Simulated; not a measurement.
**AlGaAs2: properties at the relaxed cell**

The task here is to estimate one member of a computed series from the others.

Program: an electronic-structure code. Level of theory: DFT PBEsol, scalar-relativistic, plane waves, PAW. These are calculated values, not measurements.

1 further run of the same task is left out (set aside as unsound or not needed).

## The structure to begin with

Symmetry: R3m, No. 160, trigonal system. The conventional cell has a = 4.009 Å, b = 4.009 Å, c = 19.633 Å, α = 90.00°, β = 90.00°, γ = 120.00°. Al (site symmetry 3m) has 4 As at 2.45 to 2.46 Å as nearest neighbours. Ga (site symmetry 3m) is surrounded by 4 As at 2.45 to 2.46 Å. As (site symmetry 3m) has 3 Ga at 2.46 Å and 1 Al at 2.46 Å as nearest neighbours. Around As (site symmetry 3m) lie 3 Al at 2.45 Å and 1 Ga at 2.45 Å.

As a file:

```
CELL_PARAMETERS angstrom
2.00427 1.15717 6.54431
-2.00427 1.15717 6.54431
0.00000 -2.31433 6.54431
ATOMIC_POSITIONS crystal
Al 0.99977 0.99977 0.99977
Ga 0.50013 0.50013 0.50013
As 0.12500 0.12500 0.12500
As 0.62509 0.62509 0.62509
```

It goes back to an entry of the Materials Project, which need not be the stable form.

It is the result of an earlier relaxation at this level (volume 22.77 Å³/atom; gap on the mesh: 0.82 eV).

The first run:

Input file input.yaml:

```yaml
crystal:
  lattice:
    - [1.9840228891, 1.1454761491, 6.4782001048]
    - [-1.9840228891, 1.1454761491, 6.4782001048]
    - [0.0, -2.2909522983, 6.4782001048]
  atoms:
    - { symbol: Al, position: [0.9997717125, 0.9997717125, 0.9997717125] }
    - { symbol: Ga, position: [0.5001340216, 0.5001340216, 0.5001340216] }
    - { symbol: As, position: [0.1250009007, 0.1250009007, 0.1250009007] }
    - { symbol: As, position: [0.6250943652, 0.6250943652, 0.6250943652] }
basis:
  ecutwfc: 420
kpoints:
  mp_grid: { grid: [12, 12, 12] }
hamiltonian:
  xc: pbesol
scf:
  occupations: { method: gaussian, width: 0.02 }
output:
  forces: true
  stress: true
  eigenvalues: true
relax:
  adjacent_minimum: "off"
  f_tol: 0.01
  max_steps: 30
  cell: { stress_tol: 0.1, fix: [volume] }
```

On the command line:

```sh
$ dft run input.yaml --threads 1 --pin off --max-ram 2560MiB --backend cpu --events-out ev --progress --plain --runs-dir out
```

Among the steps run: Point at V/V0 = 0.97; The cell scaled to 1.03 of its volume; The cell scaled to 0.94 of its volume; Volume × 1.06; Point at V/V0 = 0.91; Point at V/V0 = 1.10; The cell scaled to 0.88 of its volume.

One table of the session follows, with a row left open; its other results are not shown here.

It belongs to the step «Fit of the equation of state». 

```
volume (Å³/atom)  energy above the lowest point (meV/atom)  pressure (GPa)  gap on the mesh (eV)
          20.035                                      90.7           11.95                  1.08
          20.718                                      48.0            8.19                  1.15
          21.401                                         ?               ?                     ?
          22.084                                       4.7            2.29                  0.99
          22.767                                       0.0           -0.02                  0.82
          23.450                                       4.3           -1.97                  0.64
          24.133                                      16.4           -3.62                  0.47
          25.044                                      42.3           -5.44                  0.26
```

**Question.** Estimate the row for volume (Å³/atom) = 21.401.

Worked estimate for «energy above the lowest point (meV/atom)». A straight line through the neighbours (20.718, 48.0) and (22.084, 4.7) gives 48.0 + (4.7 − 48.0) × (21.401 − 20.718) / (22.084 − 20.718) = 26.4; a parabola fitted to 4 rows on both sides gives 20.0.

**Answer.** energy above the lowest point (meV/atom): 20.1; pressure (GPa): 5.00; gap on the mesh (eV): 1.17. In «energy above the lowest point (meV/atom)» the line misses by +6.3 and the parabola by -0.1.

To keep in mind: The gap on the mesh goes from 1.08 eV at the smallest volume to 0.26 eV at the largest, through a peak of 1.17 eV between.

Cost: 7 of the runs behind this (PBEsol fixed-volume relaxation; inputs of 4 atoms) took 50 s to 1.7 min of wall time each (median 63 s), on one thread of Intel Xeon Platinum 8488C (Sapphire Rapids). The hosts were shared, so the times are rough. The program was a development build.
